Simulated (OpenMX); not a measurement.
# Sb (I4/mmm) in OpenMX: reference runs, part 2 of 2

OpenMX 3.8.5.

### Step 6. Single point, PBE, 25.88 Å³/atom (volume scaled by 0.96)

Sb.dat

```
System.CurrrentDirectory             ./
System.Name                          Sb
DATA.PATH                            ./DFT_DATA13
level.of.stdout                      1
level.of.fileout                     0
Species.Number                       1
<Definition.of.Atomic.Species
  Sb  Sb7.0-s3p2d2           Sb_PBE13
Definition.of.Atomic.Species>

Atoms.Number                         1
Atoms.SpeciesAndCoordinates.Unit     FRAC
<Atoms.SpeciesAndCoordinates
    1  Sb    0.0000000000    0.0000000000    0.0000000000   7.500  7.500
Atoms.SpeciesAndCoordinates>

Atoms.UnitVectors.Unit               Ang
<Atoms.UnitVectors
    -1.5552329741    1.5552329741    2.6752861216
     1.5552329741   -1.5552329741    2.6752861216
     1.5552329741    1.5552329741   -2.6752861216
Atoms.UnitVectors>

scf.XcType                           GGA-PBE
scf.SpinPolarization                 off
scf.ElectronicTemperature            580.226
scf.maxIter                          100
scf.EigenvalueSolver                 band
scf.Kgrid                            13 13 13
scf.Mixing.Type                      rmm-diisk
scf.Init.Mixing.Weight               0.05
scf.Min.Mixing.Weight                0.001
scf.Max.Mixing.Weight                0.3
scf.Mixing.History                   25
scf.Mixing.StartPulay                8
scf.criterion                        1.0e-8
MD.Type                              nomd
scf.Ngrid                            36 36 30
scf.energycutoff                     500.0
```

Potentials or basis: OpenMX 2013 PBE set, Sb7.0-s3p2d2, fixed grid of 36 × 36 × 30 points.

On the command line:

```bash
$ openmx Sb.dat -nt 1 > Sb.std
```

Sb.out:

```text
Required cutoff energy (Ryd) for 3D-grids = 501.6174
      Used cutoff energy (Ryd) for 3D-grids = 495.3310, 495.3310, 514.1901
  Num. of grids of a-, b-, and c-axes = 36, 36, 30

  Num.Grid1.    36
  Num.Grid2.    36
  Num.Grid3.    30

  Cell_Volume =    174.669729005870 (Bohr^3)
  GridVol     =      0.004492534182 (Bohr^3)
  Cell vectors (bohr) of the grid cell (gtv)
    gtv_a = -0.081637893596,  0.081637893596,  0.140432158635
    gtv_b =  0.081637893596, -0.081637893596,  0.140432158635
    gtv_c =  0.097965472315,  0.097965472315, -0.168518590362
    |gtv_a| =  0.181798466772
    |gtv_b| =  0.181798466772
    |gtv_c| =  0.218158160126

***********************************************************

***********************************************************
                  SCF history at MD= 1
***********************************************************

   SCF=   1  NormRD=  1.000000000000  Uele= -13.630377979988
   SCF=   2  NormRD=  0.161068513338  Uele= -13.643011605129
   SCF=   3  NormRD=  0.151801778791  Uele= -13.653821957925
   SCF=   4  NormRD=  0.101256473210  Uele= -13.712996606411
   SCF=   5  NormRD=  0.068372803967  Uele= -13.750360930617
   SCF=   6  NormRD=  0.046686374856  Uele= -13.774031050896
   SCF=   7  NormRD=  0.032191073733  Uele= -13.789077285747
   SCF=   8  NormRD=  0.022379121470  Uele= -13.798676381971
   SCF=   9  NormRD=  0.001417890776  Uele= -13.816638833982
   SCF=  10  NormRD=  0.000045476831  Uele= -13.816180849121
   SCF=  11  NormRD=  0.000002383199  Uele= -13.816187482895
   SCF=  12  NormRD=  0.000000068940  Uele= -13.816186212350
   SCF=  13  NormRD=  0.000000002422  Uele= -13.816186301897
   SCF=  14  NormRD=  0.000000000463  Uele= -13.816186301602

***********************************************************
        Total energy (Hartree) at MD = 1
***********************************************************

  Uele.        -13.816186301602

  Ukin.         57.257947346057
  UH0.        -849.384978494140
  UH1.           0.000777199403
  Una.         -43.547055174533
  Unl.         -13.643241504499
  Uxc0.         -8.640793140546
  Uxc1.         -8.640793140546
  Ucore.       779.948280878278
[... 82 lines left out ...]

   kloop=1098
   k1=   0.00000 k2=  -0.00000 k3=   0.00000

    1   -1.21649582735512  -1.21649582735512
    2   -1.21419076610005  -1.21419076610005
    3   -1.21217888497334  -1.21217888497334
    4   -1.21209264961995  -1.21209264961995
    5   -1.21012375346923  -1.21012375346923
    6   -0.62721482169600  -0.62721482169600
    7    0.04304721394150   0.04304721394150
    8    0.07793536016437   0.07793536016437
    9    0.07797890232722   0.07797890232722
   10    0.25086351704703   0.25086351704703
   11    0.30568366581878   0.30568366581878
   12    0.31973959698032   0.31973959698032
   13    0.31984723980050   0.31984723980050
   14    0.36373283307036   0.36373283307036
   15    1.10045562347517   1.10045562347517
   [... 4 higher levels ...]

***********************************************************
                   Mulliken populations
***********************************************************

  Total spin moment (muB)   0.000000000

                    Up spin      Down spin     Sum           Diff
      1   Sb      7.500000000  7.500000000  15.000000000   0.000000000

 Sum of MulP: up   =     7.50000 down          =     7.50000
              total=    15.00000 ideal(neutral)=    15.00000

  Decomposed Mulliken populations

    1   Sb          Up spin      Down spin     Sum           Diff
            multiple
  s           0    0.908173343  0.908173343   1.816346686   0.000000000
   sum over m      0.908173343  0.908173343   1.816346686   0.000000000
  s           1    0.053223629  0.053223629   0.106447258   0.000000000
   sum over m      0.053223629  0.053223629   0.106447258   0.000000000
  s           2    0.000152532  0.000152532   0.000305064   0.000000000
   sum over m      0.000152532  0.000152532   0.000305064   0.000000000
   sum over m+mul  0.961549504  0.961549504   1.923099009   0.000000000
  px          0    0.406901865  0.406901865   0.813803731   0.000000000
  py          0    0.406901622  0.406901622   0.813803245   0.000000000
  pz          0    0.406052230  0.406052230   0.812104460   0.000000000
   sum over m      1.219855718  1.219855718   2.439711435   0.000000000
  px          1   -0.008434987 -0.008434987  -0.016869973   0.000000000
  py          1   -0.008435028 -0.008435028  -0.016870057   0.000000000
  pz          1   -0.008148982 -0.008148982  -0.016297965   0.000000000
   sum over m     -0.025018997 -0.025018997  -0.050037995   0.000000000
   sum over m+mul  1.194836720  1.194836720   2.389673440   0.000000000
  d3z^2-r^2   0    1.000026193  1.000026193   2.000052387   0.000000000
  dx^2-y^2    0    0.999660742  0.999660742   1.999321484   0.000000000
  dxy         0    1.000042851  1.000042851   2.000085701   0.000000000
  dxz         0    0.999837084  0.999837084   1.999674167   0.000000000
  dyz         0    0.999837084  0.999837084   1.999674167   0.000000000
   sum over m      4.999403953  4.999403953   9.998807906   0.000000000
  d3z^2-r^2   1    0.072273505  0.072273505   0.144547011   0.000000000
  dx^2-y^2    1    0.089722893  0.089722893   0.179445787   0.000000000
  dxy         1    0.051267091  0.051267091   0.102534182   0.000000000
  dxz         1    0.065473144  0.065473144   0.130946288   0.000000000
  dyz         1    0.065473189  0.065473189   0.130946377   0.000000000
   sum over m      0.344209822  0.344209822   0.688419645   0.000000000
   sum over m+mul  5.343613776  5.343613776  10.687227551   0.000000000

***********************************************************
       xyz-coordinates (Ang) and forces (Hartree/Bohr)
***********************************************************

<coordinates.forces
  1
    1    Sb     0.00000   0.00000   0.00000  -0.000000000000 -0.000000000000  0.000000000000
coordinates.forces>

***********************************************************
       Fractional coordinates of the final structure
***********************************************************

     1     Sb     0.00000000000000   0.00000000000000   0.00000000000000
```

Sb.std:

```text
*******************************************************
 Welcome to OpenMX   Ver. 3.8.5
 Copyright (C), 2002-2014, T. Ozaki
 OpenMX comes with ABSOLUTELY NO WARRANTY.
 This is free software, and you are welcome to
 redistribute it under the constitution of the GNU-GPL.
*******************************************************
[... 190 lines left out ...]
  Uzs   =       0.000000000000
  Uzo   =       0.000000000000
  Uef   =       0.000000000000
  UvdW  =       0.000000000000
  Utot  =     -86.649856030526

*******************************************************
             MD or geometry opt. at MD = 1
*******************************************************

outputting data on grids to files...

The calculation was normally finished.
```

It took 31 s on 1 thread of Arm Neoverse V2, shared host; peak memory 0.46 GiB.

Results:

```yaml
Free_energy: -2357.8667 eV
Band_gap_on_the_k_mesh: none (metal or under the smearing width)
```

Caveat: the basis has few d functions beyond the semicore shells, which can make volumes several per cent too large; the basis of atomic orbitals isn't converged, which shifts pressures, moduli and gaps.

### Step 7. Single point, PBE, 28.04 Å³/atom (volume scaled by 1.04)

Sb.dat, as its differences from that of step 6:

```diff
@@ -18,5 +18,5 @@
 <Atoms.UnitVectors
-    -1.5552329741    1.5552329741    2.6752861216
-     1.5552329741   -1.5552329741    2.6752861216
-     1.5552329741    1.5552329741   -2.6752861216
+    -1.5972865120    1.5972865120    2.7476259243
+     1.5972865120   -1.5972865120    2.7476259243
+     1.5972865120    1.5972865120   -2.7476259243
 Atoms.UnitVectors>
```

On the command line:

```bash
$ openmx Sb.dat -nt 1 > Sb.std
```

It took 29 s on 1 thread of Arm Neoverse V2, shared host; peak memory 0.44 GiB.

Results (log left out):

| Quantity | Value |
| --- | --- |
| Free energy | -2357.9245 eV |
| Band gap on the k mesh | none (metal or under the smearing width) |

Caveat: the basis has few d functions beyond the semicore shells, which can make volumes several per cent too large; the basis of atomic orbitals isn't converged, which shifts pressures, moduli and gaps.

### Step 8. Single point, PBE, 25.34 Å³/atom (volume scaled by 0.94)

Sb.dat, as its differences from that of step 7:

```diff
@@ -18,5 +18,5 @@
 <Atoms.UnitVectors
-    -1.5972865120    1.5972865120    2.7476259243
-     1.5972865120   -1.5972865120    2.7476259243
-     1.5972865120    1.5972865120   -2.7476259243
+    -1.5443568632    1.5443568632    2.6565772150
+     1.5443568632   -1.5443568632    2.6565772150
+     1.5443568632    1.5443568632   -2.6565772150
 Atoms.UnitVectors>
```

On the command line:

```bash
$ openmx Sb.dat -nt 1 > Sb.std
```

Run time: 30 s. Hardware: 1 thread of Arm Neoverse V2, shared host; peak memory 0.47 GiB.

It converged, with:

```
Free energy            : -2357.8392 eV
Band gap on the k mesh : none (metal or under the smearing width)
```

Caveat: the basis has few d functions beyond the semicore shells, which can make volumes several per cent too large; the basis of atomic orbitals isn't converged, which shifts pressures, moduli and gaps.

### Step 9. Single point, PBE, 28.58 Å³/atom (volume scaled by 1.06)

Sb.dat, as its differences from that of step 8:

```diff
@@ -18,5 +18,5 @@
 <Atoms.UnitVectors
-    -1.5443568632    1.5443568632    2.6565772150
-     1.5443568632   -1.5443568632    2.6565772150
-     1.5443568632    1.5443568632   -2.6565772150
+    -1.6074605858    1.6074605858    2.7651271982
+     1.6074605858   -1.6074605858    2.7651271982
+     1.6074605858    1.6074605858   -2.7651271982
 Atoms.UnitVectors>
```

Potentials or basis: OpenMX 2013 PBE set, Sb7.0-s3p2d2, fixed grid of 36 × 36 × 30 points.

On the command line:

```bash
$ openmx Sb.dat -nt 1 > Sb.std
```

It took 29 s on 1 thread of Arm Neoverse V2, shared host; peak memory 0.43 GiB.

It converged, with:

```
Free energy            : -2357.9283 eV
Band gap on the k mesh : none (metal or under the smearing width)
```

Caveat: the basis has few d functions beyond the semicore shells, which can make volumes several per cent too large; the basis of atomic orbitals isn't converged, which shifts pressures, moduli and gaps.

### Step 10. Equation of state, PBE

Potentials or basis: OpenMX 2013 PBE set, Sb7.0-s3p2d2, fixed grid of 36 × 36 × 30 points.

This step only gathers the single runs of the series.

Results:

* Equilibrium volume: 28.93 Å³/atom (rough: see the caveat)
* Bulk modulus at fixed shape and positions: 51 GPa (rough)

Energy against volume, from the lowest point:
```csv
volume (Å³/atom),energy (meV/atom)
25.344,89.11
25.883,61.67
26.423,40.00
26.962,23.48
27.501,11.63
28.040,3.85
28.580,0.00
```

Caveat: the basis has few d functions beyond the semicore shells, which can make volumes several per cent too large; the minimum lies near or beyond the end of the volumes run; volumes in these bases differ from converged ones by about 1 %, for some elements by several; the cell was scaled at fixed shape and fractional positions, which overstates the stiffness of a crystal with free parameters, most of all of layers and chains; the basis of atomic orbitals isn't converged, which shifts pressures, moduli and gaps.

### Step 11. Summary

```csv
task,potentials or basis,cell,max SCF cycles,"grid points, held for all volumes",gap on the mesh (eV),pressure (GPa)
single point,"OpenMX 2013 PBE set, Sb7.0-s3p2d2, grid cutoff 500 Ry",as given,100,-,none,4.4
single point,"OpenMX 2013 PBE set, Sb7.0-s3p2d2, grid cutoff 500 Ry",cell strained at random at fixed volume,100,-,none,4.3
equation of state,"OpenMX 2013 PBE set, Sb7.0-s3p2d2, fixed grid of 36 × 36 × 30 points",as given,-,36 × 36 × 30,-,-
```

Alike in all rows: level PBE; no spin polarisation; k mesh 13 × 13 × 13; smearing fermi-dirac 0.05 eV.

Caveats: the basis has few d functions beyond the semicore shells, which can make volumes several per cent too large; the basis of atomic orbitals isn't converged, which shifts pressures, moduli and gaps; the minimum lies near or beyond the end of the volumes run (some runs); volumes in these bases differ from converged ones by about 1 %, for some elements by several (some runs); the cell was scaled at fixed shape and fractional positions, which overstates the stiffness of a crystal with free parameters, most of all of layers and chains (some runs).

Total energies depend on the potentials used, so only differences within one code and one set of settings carry meaning.
